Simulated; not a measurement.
# Ga2S3: a short molecular-dynamics run

What does Ga2S3 do over 40 steps of 1 fs under a Nosé-Hoover thermostat at 2000 K? The cell is a database structure of 10 atoms, taken as it stands, without a relaxation.

Method: DFT PBE, plane waves, PAW, scalar-relativistic, no spin polarisation.

## (1) Starting point

The cell holds 10 atoms (Ga4S6): a = 6.419 Å, b = 6.432 Å, c = 7.047 Å, α = 63.35°, β = 90.00°, γ = 119.93°.

As a file:

```
Ga S
1.0
     0.00000    6.41852    0.00000
     5.57393   -3.20926    0.00000
     3.64729    0.00000   -6.02952
Ga S
4 6
Direct
  0.44447 0.08426 0.87488
  0.63979 0.08426 0.37488
  0.13232 0.40052 0.88441
  0.26820 0.40052 0.38441
  0.08110 0.99000 0.01620
  0.90890 0.99000 0.51620
  0.24530 0.67560 0.50010
  0.43030 0.67560 0.00010
  0.75810 0.34820 0.99160
  0.59010 0.34820 0.49160
```

## (2) Molecular dynamics

File input.yaml:

```yaml
crystal:
  lattice:
    - [-2.9e-07, 6.418523, -1.7e-07]
    - [5.57392814, -3.20926125, 9.0e-08]
    - [3.647287, 0.0, -6.029517]
  atoms:
    - { symbol: Ga, position: [0.44447, 0.08426, 0.87488] }
    - { symbol: Ga, position: [0.63979, 0.08426, 0.37488] }
    - { symbol: Ga, position: [0.13232, 0.40052, 0.88441] }
    - { symbol: Ga, position: [0.2682, 0.40052, 0.38441] }
    - { symbol: S, position: [0.0811, 0.99, 0.0162] }
    - { symbol: S, position: [0.9089, 0.99, 0.5162] }
    - { symbol: S, position: [0.2453, 0.6756, 0.5001] }
    - { symbol: S, position: [0.4303, 0.6756, 0.0001] }
    - { symbol: S, position: [0.7581, 0.3482, 0.9916] }
    - { symbol: S, position: [0.5901, 0.3482, 0.4916] }
kpoints:
  mp_grid: { grid: [3, 3, 3] }
magnetization:
  spin_polarized: false
scf:
  occupations: { method: cold, width: 0.15 }
hamiltonian:
  pseudopotentials: { kind: paw }
  xc: pbe
basis:
  ecutwfc: 420
md:
  timestep: 1.0
  n_steps: 40
  ensemble: nvt_nose_hoover
  temperature: 2000.0
  initial_velocities: maxwell_boltzmann
  seed: 79923
```

Command:

```console
> dft run input.yaml --threads 2 --pin off --max-ram 2560MiB --backend cpu --events-out ev --progress --plain --runs-dir out
```

Log, cut to the lines that bear on the results:

```text
Warning: md: disabling space-group detection — thermal motion breaks the input geometry's symmetry, so no spatial operation reduces the k-mesh or symmetrises the density; time reversal is kept, so that k and −k are solved as one point where they differ and the mesh holds both, and exact [...]
Warning: RAYON_NUM_THREADS=2 ignored (pool sized by the plan → 2); use --threads N
[...]
Pseudopotentials: kind: paw
Pseudopotential: Ga, paw, valence charge 13, recommended cutoff 420 eV (normal), Ga.paw
Pseudopotential: S, paw, valence charge 6, recommended cutoff 420 eV (normal), S.paw
Functional definition: PBE
[...]
Crystal: 10 atoms, lattice volume = 215.714 Å³
Basis set: ecut = 420 eV, 4199 PW (Γ), exchange–correlation on 90×90×96 points (8 copies of the dense FFT grid, shifted against one another)
Bands: 54, of which v1, the nominal top of the filled ones, is band 44 counted from 1 (43 counted from 0)
Symmetry: 1 space group operations
k-points: 14 of 27 (time reversal used)
[...]
SCF iter   1: F=—  HF=-20551.056188 eV  |F-HF|=—  |Δ(HF+E_count)|=         —  Δρ=8.94e-4  dr2=1.29e-3  ethr=1.77e-3  ⟨swp⟩=6.7  Hψ=2959  notcnv=0
[...]
md step     0: t =     0.00 fs  T =  2000.0 K  F+E_penalty+E_count = -20551.05758747 eV  E_kin = 2.326680 eV  conserved = -20548.73090749 eV  (8 SCF iters)
[...]
md step    10: t =    10.00 fs  T =  1480.3 K  F+E_penalty+E_count = -20550.45127042 eV  E_kin = 1.722047 eV  conserved = -20548.73013749 eV  (7 SCF iters)
[...]
md step    39: t =    39.00 fs  T =   855.5 K  F+E_penalty+E_count = -20549.68278675 eV  E_kin = 0.995201 eV  conserved = -20548.72992001 eV  (2 SCF iters)
[...]
md step    40: t =    40.00 fs  T =   901.0 K  F+E_penalty+E_count = -20549.73171612 eV  E_kin = 1.048208 eV  conserved = -20548.72995692 eV  (7 SCF iters)
SCF converged after 7 iterations
Stability not checked: this state was not tested for a lower state beside it, because cold or Methfessel-Paxton smearing, or corrected tetrahedra, fill the levels in a way that the test cannot read (fill_not_monotonic; see scf.lower_state_search)
Free energy (F): -20549.731715 eV
F+E_penalty+E_count: -20549.731716 eV  (lagrangian_ev)
[...]
E sigma→0 (E₀):  -20549.731715 eV
Entropy (-TS):   0.000000 eV (0.000 meV/atom)
Fermi energy:    6.561012 eV
Step filling:    the computed levels leave a gap of 1.0810 eV = 7.2 smearing widths at the electron count; against every level under it full and every level over it empty, smearing changes F+E_penalty+E_count by +7.31e-8 meV and its σ→0 estimate by -4.84e-6 meV
[...]
--- Forces (eV/Å), atoms counted from 1 ---
  atom   1  Ga     0.41354078     0.01625438    -0.13107748
  atom   2  Ga    -0.57029543     0.70093530     0.67135361
  atom   3  Ga    -1.25375876    -0.58113661    -0.90568170
  atom   4  Ga    -0.60611487    -0.11346025    -2.28039908
  atom   5  S      0.94927110    -0.17732486     0.27968882
  atom   6  S      1.04663350     0.67858470     1.15612679
  atom   7  S      0.10683805     0.29374463     0.20998007
  atom   8  S     -1.02333230    -0.00416986     0.12402259
[...]
--- MD trajectory: 40 steps, t = 0.0 → 40.0 fs ---
  final state: T = 901.0 K   F+E_penalty+E_count = -20549.73171612 eV   E_kin = 1.048208 eV
  conserved energy: peak-to-peak 1.631e-3 eV (1.631e-4 eV/atom) over 40.0 fs
```

Wall time 5.5 min (2 threads of Arm Neoverse N1, shared host); peak memory 0.59 GiB.

## (3) The trajectory

One step in 3; energies are changes from step 0; msd is the mean square displacement from the start, the centre of mass held:

| time (fs) | T (K) | potential energy change (meV/atom) | conserved energy change (meV/atom) | msd S (Å²) | msd Ga (Å²) |
| --- | --- | --- | --- | --- | --- |
| 0.0 | 2000 | 0.0 | 0.00 | 0.000 | 0.000 |
| 3.0 | 1946 | 6.3 | 0.01 | 0.001 | 0.001 |
| 6.0 | 1793 | 24.2 | 0.04 | 0.005 | 0.002 |
| 9.0 | 1566 | 50.6 | 0.07 | 0.010 | 0.005 |
| 12.0 | 1301 | 81.6 | 0.10 | 0.017 | 0.009 |
| 15.0 | 1033 | 112.9 | 0.13 | 0.024 | 0.013 |
| 18.0 | 796 | 140.8 | 0.15 | 0.030 | 0.017 |
| 21.0 | 616 | 162.0 | 0.16 | 0.036 | 0.022 |
| 24.0 | 507 | 174.9 | 0.16 | 0.041 | 0.026 |
| 27.0 | 474 | 179.1 | 0.16 | 0.045 | 0.030 |
| 30.0 | 510 | 175.4 | 0.14 | 0.047 | 0.034 |
| 33.0 | 598 | 165.7 | 0.13 | 0.049 | 0.036 |
| 36.0 | 719 | 152.3 | 0.11 | 0.050 | 0.039 |
| 39.0 | 855 | 137.5 | 0.10 | 0.050 | 0.040 |
| 40.0 | 901 | 132.6 | 0.10 | 0.051 | 0.041 |

time (fs), T (K) and a bar:
```
      0.0       2000 ##############################
      2.0       1976 ##############################
      3.0       1946 #############################
      5.0       1853 ###########################
      7.0       1724 #########################
      9.0       1566 #####################
     10.0       1480 ####################
     12.0       1301 ################
     14.0       1121 #############
     16.0        949 #########
     17.0        870 ########
     19.0        729 #####
     21.0        616 ###
     23.0        535 #
     24.0        507 #
     26.0        477 
     28.0        479 
     30.0        510 #
     31.0        534 #
     33.0        598 ##
     35.0        676 ####
     37.0        764 ######
     38.0        810 #######
     40.0        901 ########
```

## (4) Positions and forces

Extended XYZ, with forces in eV/Å:

```xyz
10
Lattice="0.000 6.419 0.000 5.574 -3.209 0.000 3.647 0.000 -6.030" Properties=species:S:1:pos:R:3:forces:R:3 pbc="T T T" time_fs=5.0 T=1853 dE=0.1710
Ga    3.656    2.565   -5.283   -0.005    0.151   -0.045
Ga    1.843    3.830   -2.289   -0.208   -0.205    0.363
Ga    5.487   -0.423   -5.309   -0.454   -0.087   -0.444
Ga    3.636    0.447   -2.258   -0.431   -0.042   -1.002
S     5.548   -2.639   -0.098    0.380   -0.769   -0.121
S     7.367    2.620   -3.143    0.516    0.848    0.137
S     5.580   -0.604   -3.021   -0.012   -0.063    0.201
S     3.812    0.601   -0.010   -0.491    0.252    0.387
S     5.519    3.697   -5.978    0.495    0.585   -0.188
S     3.730    2.743   -3.023    0.210   -0.670    0.713
10
Lattice="0.000 6.419 0.000 5.574 -3.209 0.000 3.647 0.000 -6.030" Properties=species:S:1:pos:R:3:forces:R:3 pbc="T T T" time_fs=10.0 T=1480 dE=0.6063
Ga    3.652    2.547   -5.291   -0.030    0.195   -0.062
Ga    1.848    3.823   -2.316   -0.408   -0.330    0.689
Ga    5.513   -0.410   -5.286   -0.811   -0.168   -0.781
Ga    3.637    0.458   -2.201   -0.690   -0.117   -1.965
S     5.522   -2.627   -0.099    0.697   -1.323   -0.155
S     7.336    2.590   -3.173    0.861    1.396    0.339
S     5.571   -0.615   -3.025   -0.028   -0.009    0.342
S     3.854    0.611   -0.016   -0.909    0.403    0.807
S     5.485    3.649   -5.979    0.950    1.121   -0.475
S     3.728    2.810   -3.076    0.368   -1.167    1.261
10
Lattice="0.000 6.419 0.000 5.574 -3.209 0.000 3.647 0.000 -6.030" Properties=species:S:1:pos:R:3:forces:R:3 pbc="T T T" time_fs=15.0 T=1033 dE=1.1293
Ga    3.647    2.531   -5.299   -0.066    0.164   -0.066
Ga    1.852    3.815   -2.342   -0.598   -0.368    0.924
Ga    5.537   -0.397   -5.266   -1.065   -0.224   -1.025
Ga    3.635    0.469   -2.152   -0.838   -0.214   -2.798
S     5.501   -2.625   -0.101    0.887   -1.684   -0.186
S     7.312    2.570   -3.200    1.030    1.713    0.506
S     5.561   -0.625   -3.027   -0.027    0.041    0.466
S     3.889    0.623   -0.016   -1.198    0.541    1.230
S     5.458    3.610   -5.983    1.353    1.504   -0.711
S     3.729    2.869   -3.120    0.522   -1.472    1.658
10
Lattice="0.000 6.419 0.000 5.574 -3.209 0.000 3.647 0.000 -6.030" Properties=species:S:1:pos:R:3:forces:R:3 pbc="T T T" time_fs=20.0 T=668 dE=1.5580
Ga    3.642    2.514   -5.307   -0.068    0.072   -0.070
Ga    1.853    3.805   -2.364   -0.753   -0.284    1.049
Ga    5.558   -0.385   -5.250   -1.232   -0.269   -1.174
Ga    3.630    0.479   -2.111   -0.919   -0.297   -3.362
S     5.487   -2.636   -0.104    0.994   -1.789   -0.170
S     7.296    2.562   -3.223    1.106    1.792    0.671
S     5.551   -0.636   -3.025   -0.010    0.090    0.544
S     3.916    0.639   -0.007   -1.357    0.626    1.504
S     5.441    3.583   -5.993    1.600    1.710   -0.846
S     3.733    2.917   -3.152    0.639   -1.651    1.857
10
Lattice="0.000 6.419 0.000 5.574 -3.209 0.000 3.647 0.000 -6.030" Properties=species:S:1:pos:R:3:forces:R:3 pbc="T T T" time_fs=25.0 T=488 dE=1.7727
Ga    3.637    2.499   -5.315   -0.001   -0.034   -0.089
Ga    1.853    3.795   -2.382   -0.849   -0.087    1.064
Ga    5.574   -0.375   -5.237   -1.331   -0.318   -1.228
Ga    3.622    0.488   -2.083   -0.936   -0.339   -3.547
S     5.480   -2.660   -0.109    1.055   -1.625   -0.089
S     7.288    2.568   -3.242    1.141    1.665    0.841
S     5.541   -0.646   -3.019    0.019    0.141    0.553
S     3.932    0.661    0.013   -1.408    0.625    1.497
S     5.435    3.567   -6.009    1.622    1.732   -0.852
S     3.743    2.953   -3.170    0.689   -1.761    1.851
10
Lattice="0.000 6.419 0.000 5.574 -3.209 0.000 3.647 0.000 -6.030" Properties=species:S:1:pos:R:3:forces:R:3 pbc="T T T" time_fs=30.0 T=510 dE=1.7540
Ga    3.632    2.482   -5.324    0.130   -0.098   -0.120
Ga    1.849    3.784   -2.397   -0.859    0.179    0.990
Ga    5.586   -0.365   -5.229   -1.370   -0.382   -1.193
Ga    3.610    0.496   -2.066   -0.885   -0.324   -3.348
S     5.481   -2.696   -0.114    1.078   -1.243    0.040
S     7.288    2.587   -3.254    1.151    1.395    1.000
S     5.531   -0.654   -3.009    0.052    0.195    0.490
S     3.938    0.686    0.044   -1.369    0.514    1.190
S     5.442    3.565   -6.031    1.421    1.595   -0.725
S     3.757    2.975   -3.174    0.650   -1.831    1.676
10
Lattice="0.000 6.419 0.000 5.574 -3.209 0.000 3.647 0.000 -6.030" Properties=species:S:1:pos:R:3:forces:R:3 pbc="T T T" time_fs=35.0 T=676 dE=1.5704
Ga    3.627    2.466   -5.334    0.285   -0.082   -0.142
Ga    1.842    3.774   -2.408   -0.765    0.456    0.852
Ga    5.593   -0.356   -5.225   -1.349   -0.470   -1.080
Ga    3.596    0.503   -2.061   -0.774   -0.247   -2.877
S     5.490   -2.742   -0.119    1.052   -0.731    0.177
S     7.297    2.616   -3.258    1.129    1.051    1.116
S     5.522   -0.662   -2.996    0.084    0.248    0.368
S     3.934    0.716    0.085   -1.240    0.295    0.683
S     5.459    3.575   -6.059    1.065    1.350   -0.486
S     3.777    2.984   -3.165    0.513   -1.870    1.389
10
Lattice="0.000 6.419 0.000 5.574 -3.209 0.000 3.647 0.000 -6.030" Properties=species:S:1:pos:R:3:forces:R:3 pbc="T T T" time_fs=40.0 T=901 dE=1.3259
Ga    3.624    2.449   -5.344    0.414    0.016   -0.131
Ga    1.832    3.766   -2.417   -0.570    0.701    0.671
Ga    5.595   -0.349   -5.225   -1.254   -0.581   -0.906
Ga    3.579    0.509   -2.065   -0.606   -0.113   -2.280
S     5.506   -2.794   -0.123    0.949   -0.177    0.280
S     7.315    2.653   -3.255    1.047    0.679    1.156
S     5.513   -0.667   -2.979    0.107    0.294    0.210
S     3.920    0.749    0.130   -1.023   -0.004    0.124
S     5.485    3.595   -6.091    0.651    1.053   -0.170
S     3.800    2.979   -3.146    0.286   -1.866    1.046
```

## (5) Summary of results

| quantity | value |
| --- | --- |
| length | 40 steps of 1 fs |
| temperature, first and last step | 2000 and 901 K |
| temperature, second half | mean 613 K, from 474 to 901 K |
| potential energy, second half | +164 meV/atom from the start |
| largest change of the conserved energy | 0.16 meV/atom |
| mean square displacement, second half | S 0.045, Ga 0.032 Å² |

In words: Against a set 2000 K the second half averages 613 K with a spread of 128 K (in equilibrium 10 atoms would scatter by about 544 K, over a far longer run); 164 meV/atom has gone into potential energy, and a thermostat that acts over some 100 fs has not made it up in 40 fs. The conserved energy strays from its start by at most 0.16 meV/atom, 0.1 % of the mean kinetic energy, which is good for a step of 1 fs. No atom gets farther than 0.38 Å from its start, with the drift of the whole removed, against a typical distance of 2.2 Å between sites at the start. A run of 40 fs with 10 atoms shows the motion but fixes no equilibrium value.
